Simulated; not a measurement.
Runs of the program on ThB2Ir3. Symmetry: P6/mmm, No. 191, hexagonal system. Conventional cell: a = 5.449 Å, b = 5.449 Å, c = 3.230 Å, α = 90.00°, β = 90.00°, γ = 120.00°. Th (site symmetry 6/mmm) has 6 B at 3.15 Å and 12 Ir at 3.17 Å and 2 Th at 3.23 Å as nearest neighbours. Around Ir (site symmetry mmm) lie 4 B at 2.25 Å. Around B (site symmetry -6m2) lie 6 Ir at 2.25 Å.

| task | level | potentials or basis | cell | k mesh | cutoff (eV) | smearing | other keys | gap on the mesh (eV) | pressure (GPa) |
| --- | --- | --- | --- | --- | --- | --- | --- | --- | --- |
| atomic charges | revPBE+D3(BJ) | built-in PAW earlier set | as given | 6 × 6 × 8 | 710 | fermi-dirac 0.05 eV | - | none | (a) |
| atomic charges | r2SCANh+D3(BJ) | built-in PAW | as given | 5 × 5 × 6 | 500 | fermi-dirac 0.05 eV | kpoints.mp_grid.grid = 5 × 5 × 6 | none | -3.8 |
| electron localisation function | r2SCAN0+D3(BJ) | built-in PAW | as given | 4 × 4 × 6 | 500 | cold 0.025 eV | - | none | -6.8 |
| atomic charges | revPBE+D3(BJ) | built-in PAW | as given | 6 × 6 × 8 | 420 | gaussian 0.025 eV | - | none | -4.9 |
| relaxation of cell and atoms | r2SCAN+rVV10 | built-in PAW | relaxed | 6 × 6 × 8 | 500 | methfessel-paxton 0.025 eV | - | none | 0.0 |

Alike in all rows: no spin polarisation.

Q: Estimate the missing entries.

A: (a) -4.8.

Caveats: spin-orbit coupling is left out, which moves the levels of the heavy elements; pairwise dispersion overbinds metals, which lowers pressure and volume; the PAW data sets come from PBE, with cores solved anew for the run's functional, which leaves a small shift of forces and pressure; the magnetic or orbital state may not be the lowest (some runs); the dispersion damping was fitted for another functional or another form of the correction (some runs); the thresholds are loose for stress (some runs); the plane-wave basis is chosen anew once the cell has moved, so the energies of steps on either side of that aren't comparable (some runs).

A k mesh can miss the band edges, and the runs leave out spin-orbit coupling on Ir, Th.

A gap of «none» marks a metal or a gap under the smearing width.

The runs don't all hold the same shells in valence.

Runs at the PBE level aren't shown here.

Timing: 5 timed runs behind this (inputs of 6 atoms) needed 29 s to 3.4 min of wall time each (median 52 s), on 2 threads of Arm Neoverse V1. Launch command: `dft run input.yaml --threads 2 --pin off --max-ram 5120MiB --backend cpu --events-out ev --progress --plain --runs-dir out`. The hosts were shared with other jobs. The program was a development build.
